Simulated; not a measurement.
This run on TaNi3 needs a look.

File input.yaml:

```yaml
crystal:
  lattice:
    - [-1.8135, 1.8135, 3.7275]
    - [1.8135, -1.8135, 3.7275]
    - [1.8135, 1.8135, -3.7275]
  atoms:
    - { symbol: Ta, position: [0.0, 0.0, 0.0] }
    - { symbol: Ni, position: [0.5, 0.5, 0.0] }
    - { symbol: Ni, position: [0.25, 0.75, 0.5] }
    - { symbol: Ni, position: [0.75, 0.25, 0.5] }
hamiltonian:
  xc: pbesol
  pseudopotentials: { kind: paw }
magnetization:
  spin_polarized: true
  initial_magnetization: 0.0
  spin_locking: { lock_magnetization: hard }
kpoints:
  mp_grid: { grid: [9, 9, 9] }
scf:
  occupations: { method: fermi_dirac, width: 0.05 }
  max_iter: 100
output:
  forces: true
  stress: true
  eigenvalues: true
basis:
  ecutrho_ratio: 2
```

Potentials or basis: built-in PAW.

Launch:

```console
$ dft run input.yaml --threads 2 --pin off --max-ram 5632MiB --backend cpu --events-out ev --progress --plain --runs-dir out
```

Output:

```text
Warning: basis.ecutrho_ratio = 2 (ecutrho = 840 eV) is below the records' recommended 1680 eV
Warning: output.stress: scf.convergence.dr2_threshold = 1e-7 eV (the SCF's general default) is looser than the 4e-10 eV advised for a printed stress (1e-10 eV for each atom of the cell: 4). What an SCF threshold leaves in a stress goes as its square root, and in the free energy as the threshold itself, and one threshold admits the most on a small cell: of the crystals measured, under no hybrid functional and no lock of the moments, on runs that ended without the residual-converged pass, on stresses that held no estimate of that error, the worst erred by over 100 MPa in a component at 1e-7 eV an atom and by under 5 at 1e-10. Set scf.convergence.dr2_threshold to 4e-10 eV or tighter. The threshold is an SCF's pass mark: one that does not reach it within its budget of iterations ends unconverged, or closes short of it on a stop that the run arms, and scf.convergence.dr2_threshold's page says what that costs each kind of run
settings of this run that can trade accuracy for cost: basis.ecutrho_ratio < 4. Do not mix this run's numbers with those of runs without the same settings; the input reference describes each key
Warning: RAYON_NUM_THREADS=2 ignored (pool sized by the plan → 2); use --threads N
[... 80 lines left out ...]
  k-point 2 ↑: bands = ["-83.8365", "-83.8228", "-83.8202", "-48.8854", "-44.4837", "-44.4737", "-44.4260", "-44.4018", "-44.3852", "-44.3443", "-44.3354", "-44.2982", "-44.1744", "-15.4316", "-15.4185", "-15.3860", "11.3300", "15.0056", "15.2331", "15.4500", "15.7402", "15.8360", "16.2525", "16.7295", "16.9290", "17.1508", "17.1874", "17.4245", "17.5260", "17.8756", "17.9455", "18.0135", "18.5757", "19.5006", "20.0579", "20.3033", "20.9422", "23.7723", "25.6894", "25.9984", "27.0308"]
  k-point 74 ↓: bands = ["-83.8318", "-83.8302", "-83.8175", "-48.8878", "-44.4805", "-44.4800", "-44.4195", "-44.4073", "-44.3698", "-44.3693", "-44.3053", "-44.3044", "-44.1824", "-15.4060", "-15.4005", "-15.3904", "12.6022", "13.3722", "13.9323", "14.8256", "15.1466", "15.1617", "15.8898", "16.1475", "17.1068", "17.4339", "17.7301", "18.0219", "18.1605", "18.2522", "18.4056", "18.4760", "18.6444", "20.3049", "21.2449", "21.3281", "22.0594", "22.0922", "22.1090", "23.4236", "29.8540"]
End of that report.
Error: SIGTERM received: cancelled by the caller after 9 completed passes of a stability check
```

Task: Diagnose the run.

Result: The run was cut off at its time limit. The input holds a flaw that was put in on purpose: a density cutoff under the waves' (basis.ecutrho_ratio = 2).

Time and hardware: of two timed runs behind this (inputs of 4 atoms; 1 unconverged or failed), the shorter lasted 8.6 s of wall time and the longer 44 s, on 2 threads of Arm Neoverse V2. The hosts were shared, and the program was a development build.
